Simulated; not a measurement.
# TiSe2: response to strain

Aim: deform TiSe2 (equal xy, yz and zx engineering shear strains of -3 %) and compute stress, forces and field gradients with LAPW, PAW and all-electron datasets made for the crystal.

A COD entry behind a cell of this session may itself be a prediction, so a difference from it is no test against experiment.

Program: an electronic-structure code. Level of theory: DFT PBEsol, scalar-relativistic. These are calculated values, not measurements.

## 1. The system as given

The structure is trigonal, space group P-3m1 (No. 164). Conventional cell: a = 3.536 Å, b = 3.536 Å, c = 6.004 Å, α = 90.00°, β = 90.00°, γ = 120.00°. Ti (site symmetry -3m) is surrounded by 6 Se at 2.55 Å. Around Se (site symmetry 3m) lie 3 Ti at 2.55 Å.

Coordinates:

```
CELL_PARAMETERS angstrom
3.53600 0.00000 0.00000
-1.76800 3.06227 0.00000
0.00000 0.00000 6.00400
ATOMIC_POSITIONS crystal
Ti 0.00000 0.00000 0.00000
Se 0.33333 0.66667 0.25520
Se 0.66667 0.33333 0.74480
```

Atoms are numbered in the order of the input: Ti1, Se2, Se3.

## 2. After the deformation

Space group P-3m1 before, P-1 after.

## 3. LAPW, all electrons

Contents of input.yaml:

```yaml
crystal:
  lattice:
    - [3.5360018066, -0.0530400271, -0.0530400271]
    - [-1.8139349142, 3.0887874059, -0.0194139973]
    - [-0.09006, -0.09006, 6.004]
  atoms:
    - { symbol: Ti, position: [0.0, 0.0, 0.0] }
    - { symbol: Se, position: [0.3333333333, 0.6666666667, 0.2552] }
    - { symbol: Se, position: [0.6666666667, 0.3333333333, 0.7448] }
kpoints:
  mp_grid: { grid: [12, 12, 6] }
  band_path:
    path:
      - [0.0, 0.0, 0.0]
      - [0.0, 0.0, 0.5]
      - [-0.5, 0.5, 0.0]
      - [0.0, 0.0, 0.0]
      - [0.0, -0.5, 0.0]
      - [-0.5, 0.0, 0.5]
      - [0.0, 0.0, 0.0]
      - [-0.5, 0.0, 0.0]
      - [0.0, -0.5, 0.5]
    npoints: 5
scf:
  occupations: { method: fermi_dirac, width: 0.03 }
hamiltonian:
  xc: pbesol
  pseudopotentials: { kind: all_electron, lapw: { basis_error: 0.001 } }
output:
  forces: true
  stress: true
  eigenvalues: true
```

On the command line:

```console
dft run input.yaml --threads 1 --pin off --max-ram 6144MiB --backend cpu --events-out ev --progress --plain --runs-dir out
```

What it wrote:

```text
LAPW: plane waves up to 8.548 Å⁻¹, error target 1.0e-3 eV per atom; small_component_spin mean_spin; Ti in spheres of 1.260 Å, 12 of its electrons in bands, Dirac shells []; Se in spheres of 1.256 Å, 24 of its electrons in bands, Dirac shells []
Engine: dft
Pseudopotentials: kind: all_electron
Pseudopotential: Ti, LAPW, valence charge 12, Koelling and Harmon's equation, gaussian nucleus
Pseudopotential: Se, LAPW, valence charge 24, Koelling and Harmon's equation, gaussian nucleus
Functional definition: PBEsol
  exchange = pbesol_x
  correlation = pbesol_c
Crystal: 3 atoms, lattice volume = 64.968 Å³
Basis set: ecut = 278.3581934029977 eV, 691 PW (Γ), exchange–correlation at level 2
Bands: 36, of which v1, the nominal top of the filled ones, is band 30 counted from 1 (29 counted from 0)
Symmetry: 2 space group operations
Space group: P-1 (ITA 2), of the structure as read, at distance tolerance 4.0e-5 Å
k-points: 436 of 864
Non-local potential: Ti, projectors of the file, none
Non-local potential: Se, projectors of the file, none
Initial density: superposition of atomic densities (chi_scale 0.1, normalization cell, long waves kept (reshape's long-wave potential 0.10 eV rms))
Initial wavefunctions: plane waves of lowest kinetic energy (no species holds an atomic orbital)
Functional: x = pbesol(κ = 0.804, μ = 0.12345679012345678), c = pbesol(β = 0.046)
iter 1 solved again at ethr=1.59e-3 eV; its pass at ethr=1.00e-1 eV (dr2=9.52e-1 eV) is discarded
SCF iter   1: F=—  HF=-155373.015681 eV  |F-HF|=—  |Δ(HF+E_count)|=         —  Δρ=3.29e-2  dr2=9.53e-1  ethr=1.59e-3  ⟨swp⟩=2.0  Hψ=102355  notcnv=0
preconditioner: auto → LDOS  [metal: Δε(μ)=0.016 eV  Ē_g=8.323 eV  σ=0.030 eV  W_gap=0.13  n_scr=22 (ndim 8)  ℏωp=18.4 eV  f_vac=0.046  D(μ)=0.42/eV (n_scr^D=2)  β→1.0]
SCF iter   2: F=—  HF=-155373.438246 eV  |F-HF|=—  |Δ(HF+E_count)|=   4.23e-1  Δρ=4.57e-2  dr2=2.26e0  ethr=1.59e-3  ⟨swp⟩=3.0  Hψ=55233  notcnv=0  defer=1  recentre
SCF iter   3: F=—  HF=-155372.629073 eV  |F-HF|=—  |Δ(HF+E_count)|=   8.09e-1  Δρ=1.30e-2  dr2=1.52e-1  ethr=1.59e-3  ⟨swp⟩=3.0  Hψ=53220  notcnv=0
iter 4 solved again at ethr=1.13e-5 eV; its pass at ethr=2.53e-4 eV (dr2=6.76e-3 eV) is discarded
SCF iter   4: F=—  HF=-155372.585946 eV  |F-HF|=—  |Δ(HF+E_count)|=   4.31e-2  Δρ=2.13e-3  dr2=6.75e-3  ethr=1.13e-5  ⟨swp⟩=2.0  Hψ=82470  notcnv=0
SCF iter   5: F=—  HF=-155372.583399 eV  |F-HF|=—  |Δ(HF+E_count)|=         —  Δρ=2.38e-4  dr2=2.36e-5  ethr=1.13e-5  ⟨swp⟩=2.8  Hψ=48683  notcnv=0
the basis was enlarged: its passes take 138.1 KiB over the memory plan, 1 of 1 planned eigensolver slots
SCF iter   6: F=—  HF=-155372.583406 eV  |F-HF|=—  |Δ(HF+E_count)|=   6.53e-6  Δρ=5.24e-5  dr2=1.96e-6  ethr=3.93e-8  ⟨swp⟩=3.0  Hψ=49680  notcnv=0
SCF iter   7: F=—  HF=-155372.583404 eV  |F-HF|=—  |Δ(HF+E_count)|=   2.00e-6  Δρ=9.07e-6  dr2=3.94e-8  ethr=3.27e-9  ⟨swp⟩=2.4  Hψ=47770  notcnv=0
SCF iter   8: F=-155372.583403 eV  HF=-155372.583403 eV  |F-HF|=1.62e-8  |Δ(HF+E_count)|=   8.20e-8  Δρ=4.72e-6  dr2=7.44e-9  ethr=6.57e-11  ⟨swp⟩=2.5  Hψ=47857  notcnv=0
SCF 1 converged in 8 iterations: F = -155372.583403 eV  dr2 = 7.44e-9
NSCF: frozen V_eff on 41 k-points
SCF converged after 8 iterations
Free energy (F): -155372.583403 eV
Harris-Foulkes:  -155372.583403 eV  (|F-HF|=1.62e-8)
Internal energy: -155372.581000 eV  (E = F + TS)
E sigma→0 (E₀):  -155372.582202 eV
Entropy (-TS):   -0.002403 eV (-0.801 meV/atom)
Fermi energy:    10.092551 eV
--- Per-component energies (eV) ---
  E_band       = -3332.236313
  E_kinetic    = 158709.817789
  E_xc         = -5821.863905
  E_electrostatic = -308260.534884  (all electrons and nuclei)
  E_smearing   = -0.002403  (= −TS)
  E_closure    = 0.000000  (closes the sum)
  E_atoms      = -155354.288798  (free atoms, spherical and without spin; not in F)
  Σ components = -155372.583403   (vs F -155372.583403, Δ=0.00e0)
  Basis errors (estimates in eV, not in F): energy 4.0e-4 per atom: plane waves 3.5e-4 (2.0e-4 summed), levels above the bands 1.4e-85, relativity 3.5e-8, radial functions 4.8e-5, core shells 1.3e-6; eigenvalues (radial functions only) 1.5e-6; not estimated: angular momenta, meshes, grids; target (lapw.basis_error) 1.0e-3; muffin-tin radii Ti 1.260 Å, Se 1.256 Å
--- Forces (eV/Å), atoms counted from 1 ---
  atom   1  Ti     0.00000000     0.00000000     0.00000000
  atom   2  Se     0.15453068     0.23605477    -0.07783209
  atom   3  Se    -0.15453068    -0.23605477     0.07783209
  max |Σ_I F_I| component: 0.00e0 eV/Å
--- Stress (GPa, compression-positive) ---
       -3.200302       0.815788       1.371755
        0.815788      -2.037085       2.050506
        1.371755       2.050506      -1.191553
  P = ⅓ Tr σ = -2.1430 GPa (-21.430 kbar)
--- Band table (eV; the first three rows and the last of 436) ---
  k-point 0: bands = ["-197.1185", "-197.1185", "-136.7914", "-136.7914", "-136.7839", "-136.7839", "-136.7752", "-136.7752", "-47.2421", "-37.2295", "-37.2295", "-37.2252", "-37.2250", "-37.2196", "-37.2192", "-37.2163", "-37.2158", "-37.2118", "-37.2112", "-23.5886", "-23.5652", "-23.5566", "-3.8763", "-2.4283", "4.7077", "7.6693", "7.9241", "10.2990", "10.4544", "10.4790", "10.6305", "10.7074", "10.7273", "13.3807", "13.4969", "15.6516"]
  k-point 1: bands = ["-197.1185", "-197.1185", "-136.7914", "-136.7914", "-136.7839", "-136.7839", "-136.7752", "-136.7752", "-47.2421", "-37.2297", "-37.2293", "-37.2252", "-37.2250", "-37.2196", "-37.2192", "-37.2163", "-37.2158", "-37.2117", "-37.2112", "-23.5886", "-23.5652", "-23.5566", "-3.8095", "-2.5429", "4.9720", "7.6860", "7.9343", "9.5088", "10.4088", "10.4548", "10.6178", "10.6586", "11.0757", "13.4507", "13.5942", "15.7454"]
  k-point 2: bands = ["-197.1185", "-197.1185", "-136.7914", "-136.7914", "-136.7839", "-136.7839", "-136.7752", "-136.7752", "-47.2421", "-37.2298", "-37.2292", "-37.2253", "-37.2249", "-37.2195", "-37.2193", "-37.2162", "-37.2159", "-37.2117", "-37.2113", "-23.5886", "-23.5652", "-23.5566", "-3.6296", "-2.8139", "5.6723", "7.7206", "7.9553", "8.3184", "10.2789", "10.4463", "10.5548", "10.6247", "11.2591", "13.5858", "13.7890", "15.9808"]
  k-point 435: bands = ["-197.1185", "-197.1185", "-136.7914", "-136.7914", "-136.7839", "-136.7839", "-136.7752", "-136.7752", "-47.2355", "-37.2296", "-37.2288", "-37.2239", "-37.2237", "-37.2197", "-37.2193", "-37.2165", "-37.2162", "-37.2107", "-37.2104", "-23.6587", "-23.5798", "-23.5580", "-2.4023", "-2.1603", "4.8019", "5.5029", "7.4363", "7.7547", "8.8242", "9.3000", "9.8739", "11.4100", "11.7811", "13.2486", "13.9473", "15.1894"]
```

Run time: 2 min. Hardware: 1 thread of Intel Xeon 6975P-C (Granite Rapids), shared host; peak memory 2 GiB.

This run gives: pressure -2.14 GPa; no gap; largest force 0.293 eV/Å.

## 4. PAW on the default files

Contents of input.yaml:

```yaml
crystal:
  lattice:
    - [3.5360018066, -0.0530400271, -0.0530400271]
    - [-1.8139349142, 3.0887874059, -0.0194139973]
    - [-0.09006, -0.09006, 6.004]
  atoms:
    - { symbol: Ti, position: [0.0, 0.0, 0.0] }
    - { symbol: Se, position: [0.3333333333, 0.6666666667, 0.2552] }
    - { symbol: Se, position: [0.6666666667, 0.3333333333, 0.7448] }
kpoints:
  mp_grid: { grid: [12, 12, 6] }
scf:
  occupations: { method: fermi_dirac, width: 0.03 }
hamiltonian:
  xc: pbesol
  pseudopotentials: { kind: paw }
output:
  forces: true
  stress: true
  eigenvalues: true
  efg: { contact_densities: true }
  write_density: true
  write_potential: true
  elf: true
  volumetric_format: npy
```

On the command line:

```console
dft run input.yaml --threads 1 --pin off --max-ram 6144MiB --backend cpu --events-out ev --progress --plain --runs-dir out
```

What it wrote:

```text
Engine: dft
Pseudopotentials: kind: paw
Pseudopotential: Ti, paw, valence charge 12, recommended cutoff 420 eV (normal)
Pseudopotential: Se, paw, valence charge 16, recommended cutoff 420 eV (normal)
Functional definition: PBEsol
  exchange = pbesol_x
  correlation = pbesol_c
Crystal: 3 atoms, lattice volume = 64.968 Å³
Basis set: ecut = 420 eV, 1259 PW (Γ), exchange–correlation on 48×48×90 points (8 copies of the dense FFT grid, shifted against one another)
Bands: 27, of which v1, the nominal top of the filled ones, is band 22 counted from 1 (21 counted from 0)
Symmetry: 2 space group operations
Space group: P-1 (ITA 2), of the structure as read, at distance tolerance 4.0e-5 Å
k-points: 436 of 864
Non-local potential: Ti, projectors of the file, l = 0: 3, l = 1: 2, l = 2: 3, l = 3: 1
Non-local potential: Se, projectors of the file, l = 0: 2, l = 1: 2, l = 2: 3, l = 3: 1
PAW form: soft (Blöchl's): semilocal exchange-correlation on the pseudo side does not see the compensation charge
PAW frozen core: Ti, regenerated for the run's functional, and the local potential with it (the file was generated under x = pbe(κ = 0.804, μ = 0.2195149727645171), c = pbe(β = 0.06672455060314922))
PAW frozen core: Se, regenerated for the run's functional, and the local potential with it (the file was generated under x = pbe(κ = 0.804, μ = 0.2195149727645171), c = pbe(β = 0.06672455060314922))
PAW one-centre angular grid: Ti, 590 points (default); XC on 64 Gauss nodes
PAW one-centre angular grid: Se, 590 points (default); XC on 64 Gauss nodes
Initial density: superposition of atomic densities (neutral atoms: chi_scale 0, normalization atom), corrected by the library's trained network
Initial wavefunctions: pseudopotential atomic-orbital guess
Functional: x = pbesol(κ = 0.804, μ = 0.12345679012345678), c = pbesol(β = 0.046)
SCF iter   1: F=—  HF=-13325.703120 eV  |F-HF|=—  |Δ(HF+E_count)|=         —  Δρ=5.09e-3  dr2=2.24e-2  ethr=1.77e-3  ⟨swp⟩=5.9  Hψ=44460  notcnv=0
preconditioner: auto → LDOS  [metal: Δε(μ)=0.019 eV  Ē_g=7.213 eV  σ=0.030 eV  W_gap=0.15  n_scr=22 (ndim 8)  ℏωp=18.4 eV  f_vac=0.031  D(μ)=0.74/eV (n_scr^D=2)  β→1.0]
SCF iter   2: F=—  HF=-13325.708118 eV  |F-HF|=—  |Δ(HF+E_count)|=   5.00e-3  Δρ=7.82e-3  dr2=7.10e-2  ethr=5.10e-5  ⟨swp⟩=2.2  Hψ=27105  notcnv=0  defer=69
SCF iter   3: F=—  HF=-13325.700327 eV  |F-HF|=—  |Δ(HF+E_count)|=   7.79e-3  Δρ=1.42e-3  dr2=3.19e-3  ethr=5.10e-5  ⟨swp⟩=2.0  Hψ=18278  notcnv=0  defer=69
SCF iter   4: F=—  HF=-13325.699913 eV  |F-HF|=—  |Δ(HF+E_count)|=   4.14e-4  Δρ=1.49e-4  dr2=2.02e-5  ethr=7.25e-6  ⟨swp⟩=2.3  Hψ=14724  notcnv=0  defer=69
SCF iter   5: F=—  HF=-13325.699909 eV  |F-HF|=—  |Δ(HF+E_count)|=   3.74e-6  Δρ=3.28e-5  dr2=1.10e-6  ethr=4.60e-8  ⟨swp⟩=2.0  Hψ=20874  notcnv=0  defer=69
SCF iter   6: F=-13325.699909 eV  HF=-13325.699909 eV  |F-HF|=6.21e-8  |Δ(HF+E_count)|=   1.33e-7  Δρ=1.16e-5  dr2=8.74e-8  ethr=2.27e-10  ⟨swp⟩=10.2  Hψ=94813  notcnv=0
SCF 1 converged in 6 iterations: F = -13325.699909 eV  dr2 = 8.74e-8
SCF converged after 6 iterations
Free energy (F): -13325.699909 eV
Harris-Foulkes:  -13325.699909 eV  (|F-HF|=6.21e-8)
Internal energy: -13325.697510 eV  (E = F + TS)
E sigma→0 (E₀):  -13325.698709 eV
Entropy (-TS):   -0.002399 eV (-0.800 meV/atom)
Fermi energy:    9.537183 eV
--- Per-component energies (eV) ---
  E_band       = -927.026317
  E_kinetic    = 508.810492
  E_local      = -5781.907817  (includes V_loc(G=0)·N_el)
  E_nonlocal   = -1177.515147
  E_hartree    = 2787.631831
  E_xc         = -304.127012
  E_vxc        = -318.689905  (∫ρ·V_xc dr)
  E_paw        = -4757.024276  (= ΣΔE_a)
  E_vpaw       = 267.017697  (= ΣTr[D̂ρ^β])
  E_aug_tail   = -0.001091  (compensation charges beyond the density's cutoff)
  E_ewald      = -4603.720775
  E_core_change = 2.156285  (= ΣΔE_core)
  E_smearing   = -0.002399  (= −TS)
  E_closure    = -0.000000  (closes the sum)
  Σ components = -13325.699909   (vs F -13325.699909, Δ=0.00e0)
--- Forces (eV/Å), atoms counted from 1 ---
  atom   1  Ti     0.00000000     0.00000000     0.00000000
  atom   2  Se     0.15452359     0.23604393    -0.07762596
  atom   3  Se    -0.15452359    -0.23604393     0.07762596
  max |Σ_I F_I| component: 0.00e0 eV/Å
--- Stress (GPa, compression-positive) ---
       -3.197949       0.816486       1.371493
        0.816487      -2.034148       2.050243
        1.371493       2.050242      -1.192150
  P = ⅓ Tr σ = -2.1414 GPa (-21.414 kbar)
--- PAW observables at the nuclei: V_zz in 10²¹ V/m², potentials from the cell's mean, atoms counted from 1 ---
  atom   1  Ti V_zz =    -2.782831   η = 0.4227   by run symmetry: allowed
            electrostatic potential = -2526.465694 V   contact ρ = 56638.414510 e/Å³
  atom   2  Se V_zz =    -3.192123   η = 0.7018   by run symmetry: allowed
            electrostatic potential = -4711.092971 V   contact ρ = 262401.673327 e/Å³
  atom   3  Se V_zz =    -3.192123   η = 0.7018   by run symmetry: allowed
            electrostatic potential = -4711.092971 V   contact ρ = 262401.673327 e/Å³
--- Band table (eV; the first three rows and the last of 436) ---
  k-point 0: bands = ["-47.7976", "-37.7970", "-37.7969", "-37.7926", "-37.7923", "-37.7868", "-37.7864", "-37.7834", "-37.7828", "-37.7788", "-37.7782", "-24.1424", "-24.1192", "-24.1104", "-4.4324", "-2.9838", "4.1526", "7.1139", "7.3685", "9.7433", "9.8987", "9.9229", "10.0748", "10.1512", "10.1719", "12.8254", "12.9417"]
  k-point 1: bands = ["-47.7976", "-37.7971", "-37.7968", "-37.7926", "-37.7923", "-37.7868", "-37.7864", "-37.7834", "-37.7829", "-37.7788", "-37.7783", "-24.1424", "-24.1192", "-24.1104", "-4.3657", "-3.0983", "4.4170", "7.1305", "7.3787", "8.9531", "9.8528", "9.8991", "10.0621", "10.1025", "10.5204", "12.8954", "13.0389"]
  k-point 2: bands = ["-47.7976", "-37.7973", "-37.7966", "-37.7926", "-37.7923", "-37.7867", "-37.7865", "-37.7833", "-37.7830", "-37.7787", "-37.7783", "-24.1425", "-24.1192", "-24.1104", "-4.1857", "-3.3693", "5.1174", "7.1652", "7.3997", "7.7627", "9.7229", "9.8906", "9.9987", "10.0690", "10.7040", "13.0305", "13.2337"]
  k-point 435: bands = ["-47.7909", "-37.7971", "-37.7963", "-37.7912", "-37.7910", "-37.7869", "-37.7866", "-37.7835", "-37.7832", "-37.7777", "-37.7774", "-24.2130", "-24.1338", "-24.1115", "-2.9576", "-2.7159", "4.2465", "4.9473", "6.8810", "7.1991", "8.2689", "8.7439", "9.3188", "10.8537", "11.2249", "12.6937", "13.3915"]
```

It took 24 s on 1 thread of Intel Xeon 6975P-C (Granite Rapids), shared host; peak memory 0.83 GiB.

In short: pressure -2.14 GPa; no gap; largest force 0.293 eV/Å; Vzz Ti1 -2.78 (η = 0.42), Se2 -3.19 (η = 0.70) (10²¹ V/m²).

Density in a lattice plane of the grid's cell (edges 3.54 and 6.01 Å, at 0.000 of the third edge), which holds Ti.

Values in e/Å³, 12 rows by 8 columns:
```
 5.24  2.49  0.38  0.20  0.20  0.21  0.42  2.73
 0.30  0.25  0.25  0.32  0.36  0.32  0.25  0.26
 0.10  0.13  0.24  0.40  0.48  0.37  0.22  0.12
 0.05  0.08  0.16  0.28  0.35  0.26  0.14  0.07
 0.03  0.04  0.07  0.12  0.15  0.11  0.06  0.03
 0.02  0.02  0.04  0.07  0.08  0.07  0.04  0.02
 0.03  0.03  0.06  0.11  0.15  0.12  0.07  0.04
 0.05  0.07  0.14  0.26  0.35  0.28  0.16  0.08
 0.10  0.12  0.22  0.37  0.48  0.40  0.24  0.13
 0.30  0.26  0.25  0.32  0.36  0.32  0.25  0.25
 5.24  2.73  0.42  0.21  0.20  0.20  0.38  2.49
10.12  6.41  0.71  0.16  0.14  0.16  0.71  6.41
```
Columns run along the first of these edges and rows up along the second, over one cell in 8 and 12 even steps from the bottom left corner. Atoms in the plane (fractional): Ti at (0.00, 0.00).

ELF in the same plane.

Values, 12 rows by 8 columns:
```
0.54 0.57 0.17 0.34 0.49 0.34 0.19 0.59
0.09 0.11 0.39 0.67 0.70 0.67 0.36 0.10
0.09 0.24 0.58 0.72 0.73 0.72 0.56 0.20
0.07 0.18 0.50 0.69 0.73 0.68 0.45 0.14
0.02 0.06 0.23 0.42 0.48 0.36 0.16 0.04
0.01 0.02 0.04 0.08 0.10 0.08 0.04 0.02
0.02 0.04 0.16 0.36 0.48 0.42 0.23 0.06
0.07 0.14 0.45 0.68 0.73 0.69 0.50 0.18
0.09 0.20 0.56 0.72 0.73 0.72 0.58 0.24
0.09 0.10 0.36 0.67 0.70 0.67 0.39 0.11
0.54 0.59 0.19 0.34 0.49 0.34 0.17 0.57
0.00 0.52 0.26 0.12 0.25 0.12 0.26 0.52
```
Columns run along the first of these edges and rows up along the second, over one cell in 8 and 12 even steps from the bottom left corner. Atoms in the plane (fractional): Ti at (0.00, 0.00).

Both are smooth fields of the valence electrons: close to the nuclei they are not physical.

Maxima of ELF outside the ion cores: 0.85 beside Se, off the lines to its neighbours, 0.8 Å from Se; 0.81 on the Se–Ti line, 0.9 Å from Se.

(Continued in part 2 of 2.)
